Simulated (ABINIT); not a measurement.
## SiC (Moissanite 3C): band structure with PBE

**Measured values to compare with.**

“Insight into the structural, elastic and electronic properties of a new orthorhombic 6O-SiC polytype”, 2020, pmc:7200658 quotes, for a bulk crystal of SiC: band gap 2.4 eV (indirect).

Crystal: SiC (Moissanite 3C).

```
Si C
1.0
     0.00000    2.17900    2.17900
     2.17900    0.00000    2.17900
     2.17900    2.17900    0.00000
Si C
1 1
Direct
  0.00000 0.00000 0.00000
  0.75000 0.75000 0.75000
```

```json
{
 "Program": "ABINIT 10.8.3 (patched build)",
 "Task": "band structure",
 "Functional": "PBE",
 "Potentials or basis": "PseudoDojo NC SR PBE v0.5 standard",
 "Cutoff": "1116 eV",
 "k mesh": "10 × 10 × 10",
 "Occupations": "fermi-dirac, width 0.05 eV",
 "Spin": "no spin polarisation"
}
```

- Pressure: 3.2 GPa
- Band gap on the k mesh: 1.36 eV, indirect (least direct gap 4.55 eV)
- Band gap along the path: 1.36 eV, indirect (least direct gap 4.55 eV)
- Valence electrons inside the program's atomic spheres: Si 1.91; C 4.22

Levels at the corners of the path, in eV from the valence-band top:
| point | band 1 | band 2 | band 3 | band 4 | band 5 | band 6 | band 7 | band 8 |
| --- | --- | --- | --- | --- | --- | --- | --- | --- |
| Γ | -15.41 | 0.00 | 0.00 | 0.00 | 6.22 | 7.31 | 7.31 | 7.31 |
| X | -10.39 | -7.80 | -3.19 | -3.19 | 1.36 | 4.33 | 14.00 | 14.00 |
| W | -10.16 | -7.03 | -4.99 | -4.69 | 5.21 | 9.44 | 9.45 | 9.80 |
| K | -10.39 | -7.28 | -5.55 | -2.60 | 3.11 | 7.78 | 11.84 | 12.45 |
| Γ | -15.41 | 0.00 | 0.00 | 0.00 | 6.22 | 7.31 | 7.31 | 7.31 |
| L | -11.84 | -8.54 | -1.05 | -1.05 | 5.43 | 7.24 | 7.24 | 10.05 |
| U | -10.39 | -7.28 | -5.55 | -2.60 | 3.11 | 7.78 | 11.84 | 12.45 |
| W | -10.16 | -7.03 | -4.99 | -4.69 | 5.21 | 9.44 | 9.45 | 9.80 |
| L | -11.84 | -8.54 | -1.05 | -1.05 | 5.43 | 7.24 | 7.24 | 10.05 |
| K | -10.39 | -7.28 | -5.55 | -2.60 | 3.11 | 7.78 | 11.84 | 12.45 |

Wall time 46 s on 1 thread of Arm Neoverse V2, with other jobs on the host, peak memory 0.11 GiB.

Measured gap of SiC: 2.4 eV (indirect; quoted in “Insight into the structural, elastic and electronic properties of a new orthorhombic 6O-SiC polytype”, 2020, pmc:7200658). This calculation gives 1.36 eV (-1.04 eV). The value is that of PBE, without temperature or zero-point motion. Semilocal functionals fall short of measured gaps as a rule.
